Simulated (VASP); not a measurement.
# H4CN2O (P-42_1m) in VASP: a series of runs, part 2 of 2

VASP 6.6.1. Earlier steps stand in the parts before.

## 3. Electric field gradients, r2SCAN

Contents of POSCAR:

```
H4CN2O
1.0
    5.5780000000      0.0000000000      0.0000000000
    0.0000000000      5.5780000000      0.0000000000
    0.0000000000      0.0000000000      4.6860000000
H C N O
8 2 4 2
Direct
    0.2596666874      0.7596666874      0.2843868736
    0.7596666874      0.7403333126      0.7156131264
    0.7403333126      0.2403333126      0.2843868736
    0.2403333126      0.2596666874      0.7156131264
    0.1438314576      0.6438314576      0.9625862600
    0.6438314576      0.8561685424      0.0374137400
    0.8561685424      0.3561685424      0.9625862600
    0.3561685424      0.1438314576      0.0374137400
    0.0000000000      0.5000000000      0.3298991444
    0.5000000000      0.0000000000      0.6701008556
    0.1460319907      0.6460319907      0.1801429832
    0.6460319907      0.8539680093      0.8198570168
    0.8539680093      0.3539680093      0.1801429832
    0.3539680093      0.1460319907      0.8198570168
    0.0000000000      0.5000000000      0.6015264419
    0.5000000000      0.0000000000      0.3984735581
```

Contents of INCAR.step1:

```
SYSTEM = H4CN2O
  ALGO = Normal
  EDIFF = 1E-4
  ENCUT = 520
  GGA = PE
  ISMEAR = -1
  LASPH = .TRUE.
  LCHARG = .FALSE.
  LREAL = Auto
  LWAVE = .TRUE.
  NBANDS = 38
  NELM = 100
  PREC = Accurate
  SIGMA = 0.02
```

Contents of INCAR.step2:

```
SYSTEM = H4CN2O
  ALGO = Normal
  EDIFF = 1E-8
  ENCUT = 520
  ISIF = 2
  ISMEAR = -1
  ISTART = 1
  LASPH = .TRUE.
  LCHARG = .FALSE.
  LEFG = .TRUE.
  LMIXTAU = .TRUE.
  LREAL = Auto
  LWAVE = .FALSE.
  METAGGA = R2SCAN
  NBANDS = 38
  NELM = 100
  PREC = Accurate
  SIGMA = 0.02
```

Contents of KPOINTS:

```
k-points
0
G
  4 4 5
  0 0 0
```

Potentials or basis: VASP PAW PBE potentials, release 64 (H, C, N, O).

Run with:

```sh
cat potpaw_PBE.64/H/POTCAR potpaw_PBE.64/C/POTCAR potpaw_PBE.64/N/POTCAR potpaw_PBE.64/O/POTCAR > POTCAR
cp INCAR.step1 INCAR
mpirun -np 1 vasp_std > vasp.out
cp INCAR.step2 INCAR
mpirun -np 1 vasp_std > vasp.out
```

OUTCAR:

```text
SYSTEM = H4CN2O
   EDIFF = 1E-8
   ENCUT = 520
   ISIF = 2
   ISMEAR = -1
   ISTART = 1
   LASPH = .TRUE.
   LREAL = Auto
   METAGGA = R2SCAN
   NELM = 100
   PREC = Accurate

 ion  position               nearest neighbor table
   1  0.260  0.760  0.284-  11 1.02
   2  0.760  0.740  0.716-  12 1.02
   3  0.740  0.240  0.284-  13 1.02
   4  0.240  0.260  0.716-  14 1.02
   5  0.144  0.644  0.963-  11 1.02
   6  0.644  0.856  0.037-  12 1.02
   7  0.856  0.356  0.963-  13 1.02
   8  0.356  0.144  0.037-  14 1.02
   9  0.000  0.500  0.330-  15 1.27  13 1.35  11 1.35
  10  0.500  0.000  0.670-  16 1.27  14 1.35  12 1.35
[... 989 lines left out ...]
  15     -63.997   -63.997   127.995   -62.296     0.000     0.000
  16     -63.997   -63.997   127.995    62.296     0.000    -0.000
---------------------------------------------------------------------

 Electric field gradients after diagonalization (V/A^2)
 (convention: |V_zz| > |V_xx| > |V_yy|)
----------------------------------------------------------------------
 ion       V_xx      V_yy      V_zz     asymmetry (V_yy - V_xx)/ V_zz
----------------------------------------------------------------------
   1     -19.193   -12.947    32.140       0.194
   2     -19.193   -12.947    32.140       0.194
   3     -19.193   -12.947    32.140       0.194
   4     -19.193   -12.947    32.140       0.194
   5     -19.510   -13.304    32.815       0.189
   6     -19.510   -13.304    32.815       0.189
[... 8 lines left out ...]
  15    -126.293    -1.701   127.995       0.973
  16    -126.293    -1.701   127.995       0.973
----------------------------------------------------------------------

           NMR quadrupolar parameters

 Cq : quadrupolar parameter    Cq=e*Q*V_zz/h
 eta: asymmetry parameters     (V_yy - V_xx)/ V_zz
 Q  : nuclear electric quadrupole moment in mb (millibarn)
----------------------------------------------------------------------
 ion       Cq(MHz)       eta       Q (mb)
----------------------------------------------------------------------
   1       0.078       0.194       1.000
   2       0.078       0.194       1.000
   3       0.078       0.194       1.000
   4       0.078       0.194       1.000
   5       0.079       0.189       1.000
   6       0.079       0.189       1.000
[... 8 lines left out ...]
  15       0.309       0.973       1.000
  16       0.309       0.973       1.000
----------------------------------------------------------------------
```

It took 7.9 min on 1 thread of AMD EPYC 7R13 (Zen 3), shared host; peak memory 0.25 GiB.

What came out:

- Free energy: -104.8085 eV
- Pressure: -2.0 GPa
- Largest force: 0.295 eV/Å
- Band gap on the k mesh: 5.55 eV, direct

Forces on the atoms (eV/Å):
```
H   -0.186 -0.186 -0.133
H   -0.186  0.186  0.133
H    0.186  0.186 -0.133
H    0.186 -0.186  0.133
H   -0.013 -0.013  0.284
H   -0.013  0.013 -0.284
H    0.013  0.013  0.284
H    0.013 -0.013 -0.284
C    0.000  0.000 -0.101
C    0.000  0.000  0.101
N    0.037  0.037 -0.022
N    0.037 -0.037  0.022
N   -0.037 -0.037 -0.022
N   -0.037  0.037  0.022
O    0.000  0.000 -0.187
O    0.000  0.000  0.187
```

Electric field gradients, principal values (V/Å²):
```csv
atom,Vxx,Vyy,Vzz
1 H,-12.947,-19.193,32.140
2 H,-12.947,-19.193,32.140
3 H,-12.947,-19.193,32.140
4 H,-12.947,-19.193,32.140
5 H,-13.304,-19.510,32.815
6 H,-13.304,-19.510,32.815
7 H,-13.304,-19.510,32.815
8 H,-13.304,-19.510,32.815
9 C,-18.114,-20.095,38.208
10 C,-18.114,-20.095,38.208
11 N,26.434,50.581,-77.014
12 N,26.434,50.581,-77.014
13 N,26.434,50.581,-77.014
14 N,26.434,50.581,-77.014
15 O,-1.701,-126.293,127.995
16 O,-1.701,-126.293,127.995
```

Caveat: the PAW data sets were made with another functional, which shifts forces and pressure a little; an odd mesh through Γ misses points on the zone boundary, where band edges often lie.

## 4. Electric field gradients, PBE

Contents of INCAR:

```
SYSTEM = H4CN2O
ALGO = Normal
EDIFF = 1E-8
ENCUT = 520
GGA = PE
ISIF = 2
ISMEAR = 1
LASPH = .TRUE.
LCHARG = .FALSE.
LEFG = .TRUE.
LREAL = Auto
LWAVE = .FALSE.
NBANDS = 38
NELM = 100
PREC = Accurate
SIGMA = 0.05
```

KPOINTS is that of step 3.

Contents of POSCAR:

```
H4CN2O
1.0
    5.5780000000      0.0000000000      0.0000000000
    0.0000000000      5.5780000000      0.0000000000
    0.0000000000      0.0000000000      4.6860000000
H C N O
8 2 4 2
Direct
    0.2557000000      0.7557000000      0.2841000000
    0.7557000000      0.7443000000      0.7159000000
    0.7443000000      0.2443000000      0.2841000000
    0.2443000000      0.2557000000      0.7159000000
    0.1431000000      0.6431000000      0.9652000000
    0.6431000000      0.8569000000      0.0348000000
    0.8569000000      0.3569000000      0.9652000000
    0.3569000000      0.1431000000      0.0348000000
    0.0000000000      0.5000000000      0.3279700000
    0.5000000000      0.0000000000      0.6720300000
    0.1449900000      0.6449900000      0.1784000000
    0.6449900000      0.8550100000      0.8216000000
    0.8550100000      0.3550100000      0.1784000000
    0.3550100000      0.1449900000      0.8216000000
    0.0000000000      0.5000000000      0.5963400000
    0.5000000000      0.0000000000      0.4036600000
```

Potentials or basis: VASP PAW PBE potentials, release 64 (H, C, N, O).

Run with:

```sh
cat potpaw_PBE.64/H/POTCAR potpaw_PBE.64/C/POTCAR potpaw_PBE.64/N/POTCAR potpaw_PBE.64/O/POTCAR > POTCAR
mpirun -np 1 vasp_std > vasp.out
```

OUTCAR:

```text
SYSTEM = H4CN2O
   EDIFF = 1E-8
   ENCUT = 520
   GGA = PE
   ISIF = 2
   ISMEAR = 1
   LASPH = .TRUE.
   LREAL = Auto
   NELM = 100
   PREC = Accurate

 ion  position               nearest neighbor table
   1  0.256  0.756  0.284-  11 1.00
   2  0.756  0.744  0.716-  12 1.00
   3  0.744  0.244  0.284-  13 1.00
   4  0.244  0.256  0.716-  14 1.00
   5  0.143  0.643  0.965-  11 1.00
   6  0.643  0.857  0.035-  12 1.00
   7  0.857  0.357  0.965-  13 1.00
   8  0.357  0.143  0.035-  14 1.00
   9  0.000  0.500  0.328-  15 1.26  13 1.34  11 1.34
  10  0.500  0.000  0.672-  16 1.26  14 1.34  12 1.34
  11  0.145  0.645  0.178-   5 1.00   1 1.00   9 1.34
  12  0.645  0.855  0.822-   6 1.00   2 1.00  10 1.34
  13  0.855  0.355  0.178-   7 1.00   3 1.00   9 1.34
  14  0.355  0.145  0.822-   8 1.00   4 1.00  10 1.34
[... 989 lines left out ...]

 Electric field gradients after diagonalization (V/A^2)
 (convention: |V_zz| > |V_xx| > |V_yy|)
----------------------------------------------------------------------
 ion       V_xx      V_yy      V_zz     asymmetry (V_yy - V_xx)/ V_zz
----------------------------------------------------------------------
   1     -21.463   -15.096    36.559       0.174
   2     -21.463   -15.096    36.559       0.174
   3     -21.463   -15.096    36.559       0.174
   4     -21.463   -15.096    36.559       0.174
   5     -22.212   -15.801    38.012       0.169
   6     -22.212   -15.801    38.012       0.169
[... 8 lines left out ...]
  15     118.816     3.949  -122.764       0.936
  16     118.816     3.949  -122.764       0.936
----------------------------------------------------------------------

           NMR quadrupolar parameters

 Cq : quadrupolar parameter    Cq=e*Q*V_zz/h
 eta: asymmetry parameters     (V_yy - V_xx)/ V_zz
 Q  : nuclear electric quadrupole moment in mb (millibarn)
----------------------------------------------------------------------
 ion       Cq(MHz)       eta       Q (mb)
----------------------------------------------------------------------
   1       0.088       0.174       1.000
   2       0.088       0.174       1.000
   3       0.088       0.174       1.000
   4       0.088       0.174       1.000
   5       0.092       0.169       1.000
   6       0.092       0.169       1.000
[... 8 lines left out ...]
  15      -0.297       0.936       1.000
  16      -0.297       0.936       1.000
----------------------------------------------------------------------
```

OSZICAR:

```text
N       E                     dE             d eps       ncg     rms          rms(c)
DAV:   1     0.256172681024E+03    0.25617E+03   -0.23719E+04  1368   0.114E+03
DAV:   2    -0.838991868195E+02   -0.34007E+03   -0.32626E+03  1860   0.274E+02
DAV:   3    -0.106125536757E+03   -0.22226E+02   -0.22106E+02  1704   0.737E+01
DAV:   4    -0.106403106831E+03   -0.27757E+00   -0.27726E+00  1746   0.937E+00
DAV:   5    -0.106408418264E+03   -0.53114E-02   -0.53106E-02  1714   0.119E+00    0.192E+01
DAV:   6    -0.978464974392E+02    0.85619E+01   -0.20504E+01  1606   0.223E+01    0.844E+00
DAV:   7    -0.973733524814E+02    0.47314E+00   -0.16098E+00  1690   0.637E+00    0.519E+00
DAV:   8    -0.972775934154E+02    0.95759E-01   -0.34533E-01  1690   0.287E+00    0.105E+00
DAV:   9    -0.972758120579E+02    0.17814E-02   -0.25875E-02  1632   0.968E-01    0.330E-01
DAV:  10    -0.972782098150E+02   -0.23978E-02   -0.57955E-03  1524   0.428E-01    0.111E-01
DAV:  11    -0.972787637325E+02   -0.55392E-03   -0.47307E-04  1524   0.137E-01    0.434E-02
DAV:  12    -0.972789271651E+02   -0.16343E-03   -0.17858E-04  1514   0.830E-02    0.157E-02
DAV:  13    -0.972789431435E+02   -0.15978E-04   -0.18882E-05  1646   0.267E-02    0.788E-03
DAV:  14    -0.972789431085E+02    0.35081E-07   -0.23109E-06  1592   0.834E-03    0.147E-03
DAV:  15    -0.972789433687E+02   -0.26020E-06   -0.37021E-07  1566   0.399E-03    0.798E-04
DAV:  16    -0.972789433818E+02   -0.13113E-07   -0.52207E-08  1710   0.136E-03    0.545E-04
DAV:  17    -0.972789433758E+02    0.59622E-08   -0.21375E-08  1278   0.875E-04
   1 F= -.97278943E+02 E0= -.97279024E+02  d E =0.240771E-03
```

It took 2.3 min on 1 thread of AMD EPYC 7R13 (Zen 3), shared host; peak memory 0.23 GiB.

Results:

| Item | Value |
| --- | --- |
| Free energy | -97.2789 eV |
| Pressure | 5.1 GPa |
| Largest force | 1.160 eV/Å |
| Band gap on the k mesh | 5.19 eV, direct |

Forces in eV/Å, atoms in the order of the input:
```
H    0.437  0.437  0.226
H    0.437 -0.437 -0.226
H   -0.437 -0.437  0.226
H   -0.437  0.437 -0.226
H    0.026  0.026 -0.844
H    0.026 -0.026  0.844
H   -0.026 -0.026 -0.844
H   -0.026  0.026  0.844
C    0.000  0.000 -0.603
C    0.000  0.000  0.603
N   -0.067 -0.067  0.339
N   -0.067  0.067 -0.339
N    0.067  0.067  0.339
N    0.067 -0.067 -0.339
O    0.000  0.000  1.160
O    0.000  0.000 -1.160
```

Levels at points of the mesh, in eV from the valence-band top:
| k point | band 20 | band 21 | band 22 | band 23 | band 24 | band 25 | band 26 | band 27 | band 28 | band 29 |
| --- | --- | --- | --- | --- | --- | --- | --- | --- | --- | --- |
| (0.00, 0.00, 0.00) | -1.05 | -1.05 | -0.60 | -0.60 | 0.00 | 5.19 | 6.00 | 6.00 | 8.05 | 9.14 |
| (0.50, 0.00, 0.00) | -1.13 | -0.72 | -0.72 | -0.31 | -0.31 | 5.74 | 5.74 | 6.81 | 6.81 | 9.01 |
| (0.50, 0.50, 0.00) | -1.06 | -0.65 | -0.65 | -0.24 | -0.24 | 5.62 | 5.62 | 7.21 | 7.21 | 8.19 |

Electric field gradients, principal values (V/Å²):
| atom | Vxx | Vyy | Vzz |
| --- | --- | --- | --- |
| 1 H | -15.096 | -21.463 | 36.559 |
| 2 H | -15.096 | -21.463 | 36.559 |
| 3 H | -15.096 | -21.463 | 36.559 |
| 4 H | -15.096 | -21.463 | 36.559 |
| 5 H | -15.801 | -22.212 | 38.012 |
| 6 H | -15.801 | -22.212 | 38.012 |
| 7 H | -15.801 | -22.212 | 38.012 |
| 8 H | -15.801 | -22.212 | 38.012 |
| 9 C | -15.982 | -18.669 | 34.652 |
| 10 C | -15.982 | -18.669 | 34.652 |
| 11 N | 26.137 | 48.430 | -74.567 |
| 12 N | 26.137 | 48.430 | -74.567 |
| 13 N | 26.137 | 48.430 | -74.567 |
| 14 N | 26.137 | 48.430 | -74.567 |
| 15 O | 3.949 | 118.816 | -122.764 |
| 16 O | 3.949 | 118.816 | -122.764 |

Caveat: the standard files for N, O and F lose accuracy on very short bonds; an odd mesh through Γ misses points on the zone boundary, where band edges often lie; forces of over 1 eV/Å show positions far from the minimum, so gaps and moduli don't describe the material at rest.

## 5. The runs side by side

```csv
level,smearing,gap on the mesh (eV),pressure (GPa),largest force (eV/Å)
PBE,fermi-dirac 0.02 eV,5.19,5.1,1.16
r2SCAN,fermi-dirac 0.02 eV,5.55,-2.0,0.30
PBE,methfessel-paxton 0.05 eV,5.19,5.1,1.16
```

Alike in all rows: task electric field gradients; potentials or basis VASP PAW PBE potentials, release 64 (H, C, N, O); no spin polarisation; cell as given; k mesh 4 × 4 × 5; cutoff (eV) 520.

On the cell as given the gap runs from 5.19 eV (PBE) to 5.55 eV (r2SCAN). The pressure there spans -2.0 GPa (r2SCAN) to 5.1 GPa (PBE); a positive pressure means that this level wants a larger cell, a negative one a smaller.

Caveats: an odd mesh through Γ misses points on the zone boundary, where band edges often lie; the standard files for N, O and F lose accuracy on very short bonds (some runs); forces of over 1 eV/Å show positions far from the minimum, so gaps and moduli don't describe the material at rest (some runs); the PAW data sets were made with another functional, which shifts forces and pressure a little (some runs).

Total energies depend on the potentials used, so only differences within one code and one set of settings carry meaning.
